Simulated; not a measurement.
Input file:

```yaml
crystal:
  lattice:
    - [-1.8195657942, 5.5108498774, 2.65203676]
    - [1.8195657942, -5.5108498774, 2.65203676]
    - [1.8195657942, 5.5108498774, -2.65203676]
  atoms:
    - { symbol: Ga, position: [0.1662255455, 0.0070233779, 0.1592021676] }
    - { symbol: Ga, position: [0.8478212104, 0.0070233779, 0.8407978324] }
    - { symbol: S, position: [0.9084579939, 0.2424337648, 0.6660242291] }
    - { symbol: S, position: [0.5764095357, 0.2424337648, 0.3339757709] }
    - { symbol: S, position: [0.2510847245, 0.2510847245, 0.0] }
basis:
  ecutwfc: 500
kpoints:
  mp_grid: { grid: [10, 10, 10] }
hamiltonian:
  xc: r2scan
scf:
  occupations: { method: gaussian, width: 0.02 }
output:
  forces: true
  stress: true
  eigenvalues: true
relax:
  adjacent_minimum: "off"
  f_tol: 0.01
  max_steps: 30
  cell: { stress_tol: 0.1, fix: [volume] }
```

It can be run as
```bash
dft run input.yaml --threads 1 --pin off --backend cpu --events-out ev --progress --plain --runs-dir out  # memory cap (--max-ram) not shown
```

These are results of an electronic-structure code, DFT r2SCAN, scalar-relativistic, plane waves, PAW, not measurements.

From the run's log, abridged:

```
Pseudopotentials: kind: paw
Pseudopotential: Ga, paw, valence charge 13, recommended cutoff 500 eV (meta_gga)
Pseudopotential: S, paw, valence charge 6, recommended cutoff 500 eV (meta_gga)
Functional definition: r2SCAN
Crystal: 5 atoms, lattice volume = 106.372 Å³
Basis set: ecut = 500 eV, 2707 PW (Γ), FFT grids on a1+a2, a2+a3, a3, exchange–correlation on 160×108×192 points (64 copies of the dense FFT grid, shifted against one another)
Bands: 27, of which v1, the nominal top of the filled ones, is band 22 counted from 1 (21 counted from 0)
Symmetry: 4 space group operations
Space group: Imm2 (ITA 44), of the structure as read, at distance tolerance 4.7e-5 Å
k-points: 171 of 1000 (time reversal used)
Initial density: superposition of atomic densities (neutral atoms: chi_scale 0, normalization atom), corrected by the library's trained network
Initial wavefunctions: pseudopotential atomic-orbital guess
Functional: x = r2scan, c = r2scan; τ floored in thin density (d = 2e-4 eV/Å³)
SCF iter   1: F=—  HF=-10301.985310 eV  |F-HF|=—  |Δ(HF+E_count)|=         —  Δρ=8.63e-3  dr2=3.69e-2  dr2_τ=3.10e-2  ethr=1.77e-3  ⟨swp⟩=6.4  Hψ=21919  notcnv=0
SCF iter   2: F=—  HF=-10302.011589 eV  |F-HF|=—  |Δ(HF+E_count)|=   2.63e-2  Δρ=3.14e-3  dr2=7.72e-3  dr2_τ=2.52e-4  ethr=8.39e-5  ⟨swp⟩=3.0  Hψ=10985  notcnv=0  defer=171
SCF iter   3: F=—  HF=-10302.010620 eV  |F-HF|=—  |Δ(HF+E_count)|=   9.69e-4  Δρ=2.24e-3  dr2=2.97e-3  dr2_τ=2.53e-5  ethr=1.75e-5  ⟨swp⟩=2.0  Hψ=8892  notcnv=0  defer=171
SCF iter   4: F=—  HF=-10302.010644 eV  |F-HF|=—  |Δ(HF+E_count)|=   2.38e-5  Δρ=7.66e-4  dr2=4.23e-4  dr2_τ=9.70e-6  ethr=6.75e-6  ⟨swp⟩=2.0  Hψ=5991  notcnv=0  defer=171
SCF iter   5: F=—  HF=-10302.010662 eV  |F-HF|=—  |Δ(HF+E_count)|=   1.81e-5  Δρ=1.53e-4  dr2=2.18e-5  dr2_τ=2.41e-7  ethr=9.62e-7  ⟨swp⟩=2.1  Hψ=5351  notcnv=0  defer=171
SCF iter   6: F=—  HF=-10302.010664 eV  |F-HF|=—  |Δ(HF+E_count)|=   1.30e-6  Δρ=2.51e-5  dr2=1.00e-6  dr2_τ=3.84e-8  ethr=4.96e-8  ⟨swp⟩=2.0  Hψ=5985  notcnv=0  defer=171
SCF iter   7: F=-10302.010664 eV  HF=-10302.010664 eV  |F-HF|=1.75e-9  |Δ(HF+E_count)|=   2.25e-7  Δρ=5.75e-6  dr2=5.42e-8  dr2_τ=3.24e-9  ethr=2.27e-10  ⟨swp⟩=8.0  Hψ=22985  notcnv=0
SCF 1 converged in 7 iterations: F = -10302.010664 eV  dr2 = 5.42e-8
relax step   1: F+E_penalty+E_count = -10302.01066386 eV  Δ(F+E_penalty+E_count) = +0.000e0 eV  max|allowed force component| = 3.401e-1 eV/Å  Δτ_max = 0.0000 Å  P = +2.479 GPa  Ω = 106.372 Å³  fix = [volume]  reactions: volume +2.479 GPa (7 SCF iters, dr2 threshold 1.00e-7 eV, accepted)
Initial density: handed on by an earlier stage of this run
Initial wavefunctions: those handed on with the density
SCF iter   1: F=—  HF=-10302.020729 eV  |F-HF|=—  |Δ(HF+E_count)|=         —  Δρ=1.50e-3  dr2=1.14e-3  dr2_τ=7.35e-3  ethr=2.46e-6  ⟨swp⟩=2.0  Hψ=25344  notcnv=0
SCF iter   2: F=—  HF=-10302.022207 eV  |F-HF|=—  |Δ(HF+E_count)|=   1.48e-3  Δρ=8.61e-4  dr2=4.19e-4  dr2_τ=8.84e-6  ethr=2.46e-6  ⟨swp⟩=2.0  Hψ=8928  notcnv=0
SCF iter   3: F=—  HF=-10302.022278 eV  |F-HF|=—  |Δ(HF+E_count)|=   7.17e-5  Δρ=1.46e-4  dr2=2.55e-5  dr2_τ=2.89e-6  ethr=9.52e-7  ⟨swp⟩=2.0  Hψ=6339  notcnv=0
SCF iter   4: F=—  HF=-10302.022288 eV  |F-HF|=—  |Δ(HF+E_count)|=   9.97e-6  Δρ=5.70e-5  dr2=2.68e-6  dr2_τ=8.56e-8  ethr=5.79e-8  ⟨swp⟩=2.0  Hψ=7729  notcnv=0
SCF iter   5: F=—  HF=-10302.022291 eV  |F-HF|=—  |Δ(HF+E_count)|=   2.36e-6  Δρ=2.68e-5  dr2=5.99e-7  dr2_τ=1.30e-8  ethr=1.14e-9  ⟨swp⟩=6.5  Hψ=22107  notcnv=0
SCF iter   6: F=-10302.022291 eV  HF=-10302.022291 eV  |F-HF|=3.05e-8  |Δ(HF+E_count)|=   5.13e-8  Δρ=9.18e-6  dr2=6.86e-8  dr2_τ=2.81e-9  ethr=1.14e-9  ⟨swp⟩=5.2  Hψ=19873  notcnv=0
SCF 2 converged in 6 iterations: F = -10302.022291 eV  dr2 = 6.86e-8
relax step   2: F+E_penalty+E_count = -10302.02229062 eV  Δ(F+E_penalty+E_count) = -1.163e-2 eV  max|allowed force component| = 6.355e-2 eV/Å  Δτ_max = 0.0310 Å  P = +1.558 GPa  Ω = 106.372 Å³  energy of the carried Pulay correction = +8.775e-18 eV  fix = [volume]  reactions: volume +1.558 GPa (6 SCF iters, dr2 threshold 5.00e-7 eV, accepted)
SCF iter   1: F=—  HF=-10302.022930 eV  |F-HF|=—  |Δ(HF+E_count)|=         —  Δρ=7.83e-4  dr2=3.73e-4  dr2_τ=1.67e-3  ethr=9.36e-7  ⟨swp⟩=2.6  Hψ=25413  notcnv=0
SCF iter   2: F=—  HF=-10302.023472 eV  |F-HF|=—  |Δ(HF+E_count)|=   5.42e-4  Δρ=4.28e-4  dr2=9.79e-5  dr2_τ=1.78e-6  ethr=8.48e-7  ⟨swp⟩=2.0  Hψ=9151  notcnv=0
SCF iter   3: F=—  HF=-10302.023487 eV  |F-HF|=—  |Δ(HF+E_count)|=   1.54e-5  Δρ=8.11e-5  dr2=5.09e-6  dr2_τ=3.02e-7  ethr=2.23e-7  ⟨swp⟩=2.3  Hψ=6353  notcnv=0
SCF iter   4: F=—  HF=-10302.023491 eV  |F-HF|=—  |Δ(HF+E_count)|=   3.94e-6  Δρ=1.90e-5  dr2=2.90e-7  dr2_τ=2.02e-8  ethr=1.16e-8  ⟨swp⟩=2.0  Hψ=6597  notcnv=0
SCF iter   5: F=-10302.023491 eV  HF=-10302.023491 eV  |F-HF|=1.28e-8  |Δ(HF+E_count)|=   3.12e-7  Δρ=5.15e-6  dr2=3.08e-8  dr2_τ=1.68e-9  ethr=5.74e-10  ⟨swp⟩=5.3  Hψ=20268  notcnv=0
SCF 3 converged in 5 iterations: F = -10302.023491 eV  dr2 = 3.08e-8
relax step   3: F+E_penalty+E_count = -10302.02349130 eV  Δ(F+E_penalty+E_count) = -1.201e-3 eV  max|allowed force component| = 2.371e-2 eV/Å  Δτ_max = 0.0142 Å  P = +1.180 GPa  Ω = 106.372 Å³  energy of the carried Pulay correction = +1.755e-17 eV  fix = [volume]  reactions: volume +1.180 GPa (5 SCF iters, dr2 threshold 2.52e-7 eV, accepted)
SCF iter   1: F=—  HF=-10302.023552 eV  |F-HF|=—  |Δ(HF+E_count)|=         —  Δρ=1.56e-4  dr2=1.49e-5  dr2_τ=3.72e-5  ethr=3.29e-8  ⟨swp⟩=3.0  Hψ=24884  notcnv=0
SCF iter   2: F=—  HF=-10302.023569 eV  |F-HF|=—  |Δ(HF+E_count)|=   1.72e-5  Δρ=8.63e-5  dr2=4.63e-6  dr2_τ=9.12e-8  ethr=3.29e-8  ⟨swp⟩=2.0  Hψ=6669  notcnv=0
SCF iter   3: F=—  HF=-10302.023569 eV  |F-HF|=—  |Δ(HF+E_count)|=   5.67e-9  Δρ=1.35e-5  dr2=2.14e-7  dr2_τ=2.48e-8  ethr=1.05e-8  ⟨swp⟩=2.0  Hψ=6188  notcnv=0
SCF iter   4: F=-10302.023569 eV  HF=-10302.023569 eV  |F-HF|=4.59e-9  |Δ(HF+E_count)|=   3.96e-8  Δρ=5.14e-6  dr2=2.13e-8  dr2_τ=6.12e-10  ethr=8.93e-11  ⟨swp⟩=5.9  Hψ=20149  notcnv=0
SCF 4 converged in 4 iterations: F = -10302.023569 eV  dr2 = 2.13e-8
relax step   4: F+E_penalty+E_count = -10302.02356887 eV  Δ(F+E_penalty+E_count) = -7.757e-5 eV  max|allowed force component| = 6.956e-3 eV/Å  Δτ_max = 0.0019 Å  P = +1.183 GPa  Ω = 106.372 Å³  fix = [volume]  reactions: volume +1.183 GPa (4 SCF iters, dr2 threshold 3.93e-8 eV, accepted)
Initial wavefunctions: pseudopotential atomic-orbital guess (no wavefunctions were taken with the density)
SCF iter   1: F=—  HF=-10302.023560 eV  |F-HF|=—  |Δ(HF+E_count)|=         —  Δρ=3.29e-5  dr2=4.38e-8  dr2_τ=1.85e-8  ethr=2.52e-7  ⟨swp⟩=3.8  Hψ=34236  notcnv=0
SCF iter   2: F=—  HF=-10302.023570 eV  |F-HF|=—  |Δ(HF+E_count)|=   9.65e-6  Δρ=1.66e-5  dr2=1.23e-8  dr2_τ=8.18e-8  ethr=9.95e-11  ⟨swp⟩=2.5  Hψ=8738  notcnv=0
SCF iter   3: F=—  HF=-10302.023571 eV  |F-HF|=—  |Δ(HF+E_count)|=   1.74e-6  Δρ=3.17e-6  dr2=1.53e-9  dr2_τ=2.58e-9  ethr=2.79e-11  ⟨swp⟩=2.9  Hψ=8363  notcnv=0
SCF iter   4: F=—  HF=-10302.023571 eV  |F-HF|=—  |Δ(HF+E_count)|=   5.49e-8  Δρ=7.66e-7  dr2=2.36e-10  dr2_τ=1.36e-10  ethr=3.48e-12  ⟨swp⟩=2.0  Hψ=8379  notcnv=0
SCF iter   5: F=-10302.023571 eV  HF=-10302.023571 eV  |F-HF|=7.64e-11  |Δ(HF+E_count)|=   2.70e-9  Δρ=2.01e-7  dr2=4.07e-11  dr2_τ=7.93e-12  ethr=1.00e-12  ⟨swp⟩=5.1  Hψ=17371  notcnv=0
SCF 5 converged in 5 iterations: F = -10302.023571 eV  dr2 = 4.07e-11
SCF converged after 5 iterations
Free energy (F): -10302.023571 eV
Harris-Foulkes:  -10302.023571 eV  (|F-HF|=7.64e-11)
Internal energy: -10302.023571 eV  (E = F + TS)
E sigma→0 (E₀):  -10302.023571 eV
Fermi energy:    6.860803 eV
--- Per-component energies (eV) ---
  E_band       = -198.645568
  E_kinetic    = 549.799385
  E_local      = -5009.933174  (includes V_loc(G=0)·N_el)
  E_nonlocal   = 944.066542
  E_hartree    = 2286.648267
  E_xc         = -398.606972
  E_vxc        = -400.560732  (∫ρ·V_xc dr)
  E_paw        = -5841.805395  (= ΣΔE_a)
  E_vpaw       = -874.687232  (= ΣTr[D̂ρ^β])
  E_aug_tail   = -0.000079  (compensation charges beyond the density's cutoff)
  E_vtau       = 19.373408  (kinetic-family band-sum trace: ∫τ·v_τ [+ j·A + Jᵃ·Aᵃ] dr)
  E_ewald      = -2830.556704
  E_core_change = -1.635440  (= ΣΔE_core)
  E_smearing   =  0.000000  (= −TS)
--- Forces (eV/Å), atoms counted from 1 ---
  atom   1  Ga     0.00000000     0.00308925     0.00498101
  atom   2  Ga     0.00000000    -0.00308925     0.00498101
  atom   3  S      0.00000000     0.00053037    -0.00147851
  atom   4  S      0.00000000    -0.00053037    -0.00147851
  atom   5  S      0.00000000     0.00000000    -0.00700417
--- Stress (GPa, compression-positive) ---
        1.193391       0.000000       0.000000
        0.000000       1.181433       0.000000
        0.000000       0.000000       1.175410
  P = ⅓ Tr σ = 1.1834 GPa (11.834 kbar)
--- Band table (eV; the first three rows and the last of 171) ---
  k-point 0: bands = ["-10.0018", "-9.9338", "-9.6929", "-9.6871", "-9.6837", "-9.6495", "-9.5862", "-9.5791", "-9.5498", "-9.5482", "-9.2371", "-7.1656", "-6.3610", "-1.6922", "0.8465", "1.4557", "1.4758", "2.6004", "3.5058", "4.7473", "4.8322", "5.7240", "7.8683", "8.8609", "10.3829", "11.4224", "11.5949"]
  k-point 1: bands = ["-10.0032", "-9.9346", "-9.7423", "-9.6843", "-9.6791", "-9.6496", "-9.5866", "-9.5784", "-9.5537", "-9.5494", "-9.1001", "-7.1320", "-6.3545", "-1.6654", "0.9130", "1.3116", "1.6744", "2.2526", "3.1377", "4.6710", "4.6790", "5.3984", "8.3537", "9.4085", "10.6429", "11.2312", "11.5913"]
  k-point 2: bands = ["-10.0075", "-9.9413", "-9.8150", "-9.6758", "-9.6697", "-9.6471", "-9.5865", "-9.5789", "-9.5577", "-9.5514", "-8.7739", "-7.0480", "-6.3497", "-1.6187", "0.8736", "1.2549", "1.5838", "1.8761", "2.6772", "4.2338", "4.4279", "4.8522", "9.0508", "10.2671", "10.5669", "10.8937", "11.3237"]
  k-point 170: bands = ["-10.0212", "-9.9081", "-9.7827", "-9.6904", "-9.6726", "-9.6521", "-9.6053", "-9.5649", "-9.5635", "-9.5324", "-8.7522", "-7.6854", "-6.6366", "-1.0598", "0.8075", "2.0168", "2.3547", "2.7516", "3.5696", "3.6881", "3.7996", "5.8533", "8.3576", "8.6200", "8.8326", "11.1975", "11.6235"]
--- Relaxed structure (4 steps of the walk, 4 accepted, 1 SCFs on fresh bases) ---
  F+E_penalty+E_count = -10302.02357146 eV   max|allowed force component| = 7.004e-3 eV/Å   (the final SCF, on the basis selected at the relaxed cell)
  cell:  # Å, volume = 106.3716 Å³
    - [-1.82582623, 5.51550454, 2.64071294]
    - [1.82582623, -5.51550454, 2.64071294]
    - [1.82582623, 5.51550454, -2.64071294]
  atoms:
    - { symbol: Ga, position: [0.16615149, 0.00732512, 0.15882637] }
    - { symbol: Ga, position: [0.84849875, 0.00732512, 0.84117362] }
    - { symbol: S, position: [0.90185878, 0.23840307, 0.66345570] }
    - { symbol: S, position: [0.57494737, 0.23840307, 0.33654429] }
    - { symbol: S, position: [0.25854260, 0.25854260, 0.0] }
```

The relaxation met its thresholds.

Time and hardware: the r2SCAN fixed-volume relaxation behind this (5 atoms in its input) took 3.2 min of wall time on one thread (processor not recorded). The program was a development build.
